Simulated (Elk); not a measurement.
Wanted: the native input for an Elk 11.2.3 (patched build) run.

```yaml
Task: band structure
Functional: LDA
Potentials_or_basis: APW+lo
rgkmax: 8
k_mesh: 7 × 7 × 7
Occupations: fermi-dirac, width 0.05 eV
Spin: no spin polarisation
Band_path: G-X-M-G-R-X
tasks: "[0, 21]"
Muffin-tin_radii: Rh 2.39, Ti 2.21 bohr
gmaxvr: 14
lmaxapw: 9
lmaxo: 8
nrmtscf: 1.5
nempty: 8
epspot: 1e-06
epsengy: 1e-05
maxscl: 120
tforce: yes
```

TiRh3:

```
CELL_PARAMETERS angstrom
3.82200 0.00000 0.00000
0.00000 3.82200 0.00000
0.00000 0.00000 3.82200
ATOMIC_POSITIONS crystal
Rh 0.50000 0.50000 0.00000
Rh 0.50000 0.00000 0.50000
Rh 0.00000 0.50000 0.50000
Ti 0.00000 0.00000 0.00000
```

One way to write it, as run:

elk.in

```
tasks
  0
  21

xctype
  3

rgkmax
  8.0

gmaxvr
  14.0

lmaxapw
  9

lmaxo
  8

nrmtscf
  1.5

nempty
  8

epspot
  1e-06

epsengy
  1e-05

maxscl
  120

stype
  3

swidth
  0.001837466

tforce
  .true.

plot1d
  6 80
  0.0 0.0 0.0
  0.0 0.5 0.0
  0.5 0.5 0.0
  0.0 0.0 0.0
  0.5 0.5 0.5
  0.0 0.5 0.0

sppath
  './'

avec
  7.22253324832 0.00000000000 0.00000000000
  0.00000000000 7.22253324832 0.00000000000
  0.00000000000 0.00000000000 7.22253324832

atoms
  2
  'Rh.in'
  3
  0.5000000000 0.5000000000 0.0000000000   0.000 0.000 0.000
  0.5000000000 0.0000000000 0.5000000000   0.000 0.000 0.000
  0.0000000000 0.5000000000 0.5000000000   0.000 0.000 0.000
  'Ti.in'
  1
  0.0000000000 0.0000000000 0.0000000000   0.000 0.000 0.000

ngridk
  7 7 7
```

Rh.in

```
 'Rh'                                       : spsymb
 'rhodium'                                  : spname
  -45.0000                                  : spzn
   187585.2511                              : spmass
  0.298142E-06    2.3900    45.1320    600    : rminsp, rmt, rmaxsp, nrmt
  15                                        : nstsp
   1   0   1   2.00000  T                   : nsp, lsp, ksp, occsp, spcore
   2   0   1   2.00000  T
   2   1   1   2.00000  T
   2   1   2   4.00000  T
   3   0   1   2.00000  T
   3   1   1   2.00000  T
   3   1   2   4.00000  T
   3   2   2   4.00000  T
   3   2   3   6.00000  T
   4   0   1   2.00000  F
   4   1   1   2.00000  F
   4   1   2   4.00000  F
   4   2   2   4.00000  F
   4   2   3   4.00000  F
   5   0   1   1.00000  F
   1                                        : apword
    0.1500   0  F                           : apwe0, apwdm, apwve
   0                                        : nlx
   6                                        : nlorb
   0   2                                    : lorbl, lorbord
    0.1500   0  F                           : lorbe0, lorbdm, lorbve
    0.1500   1  F
   1   2                                    : lorbl, lorbord
    0.1500   0  F                           : lorbe0, lorbdm, lorbve
    0.1500   1  F
   2   2                                    : lorbl, lorbord
    0.1500   0  F                           : lorbe0, lorbdm, lorbve
    0.1500   1  F
   0   2                                    : lorbl, lorbord
    0.1500   0  F                           : lorbe0, lorbdm, lorbve
   -3.0301   0  T
   1   2                                    : lorbl, lorbord
    0.1500   0  F                           : lorbe0, lorbdm, lorbve
   -1.8089   0  T
   2   2                                    : lorbl, lorbord
    0.1500   0  F                           : lorbe0, lorbdm, lorbve
   -0.2190   0  T
```

Ti.in

```
 'Ti'                                       : spsymb
 'titanium'                                 : spname
  -22.0000                                  : spzn
   87256.20317                              : spmass
  0.426401E-06    2.2100    49.1981    500    : rminsp, rmt, rmaxsp, nrmt
   9                                        : nstsp
   1   0   1   2.00000  T                   : nsp, lsp, ksp, occsp, spcore
   2   0   1   2.00000  T
   2   1   1   2.00000  T
   2   1   2   4.00000  T
   3   0   1   2.00000  F
   3   1   1   2.00000  F
   3   1   2   4.00000  F
   3   2   2   2.00000  F
   4   0   1   2.00000  F
   1                                        : apword
    0.1500   0  F                           : apwe0, apwdm, apwve
   0                                        : nlx
   5                                        : nlorb
   0   2                                    : lorbl, lorbord
    0.1500   0  F                           : lorbe0, lorbdm, lorbve
    0.1500   1  F
   1   2                                    : lorbl, lorbord
    0.1500   0  F                           : lorbe0, lorbdm, lorbve
    0.1500   1  F
   2   2                                    : lorbl, lorbord
    0.1500   0  F                           : lorbe0, lorbdm, lorbve
    0.1500   1  F
   0   2                                    : lorbl, lorbord
    0.1500   0  F                           : lorbe0, lorbdm, lorbve
   -2.2872   0  T
   1   2                                    : lorbl, lorbord
    0.1500   0  F                           : lorbe0, lorbdm, lorbve
   -1.4164   0  T
```

Potentials or basis: APW+lo.

Run with:

```bash
$ OMP_NUM_THREADS=4 elk
```

It gave:

```json
{
  "Band gap along the path": "none (metal or under the smearing width)",
  "Density of states at the Fermi level": "3.99 states/eV per cell"
}
```

It took 16 s on 4 threads of Arm Neoverse V2, on a shared host, peak memory 0.27 GiB.
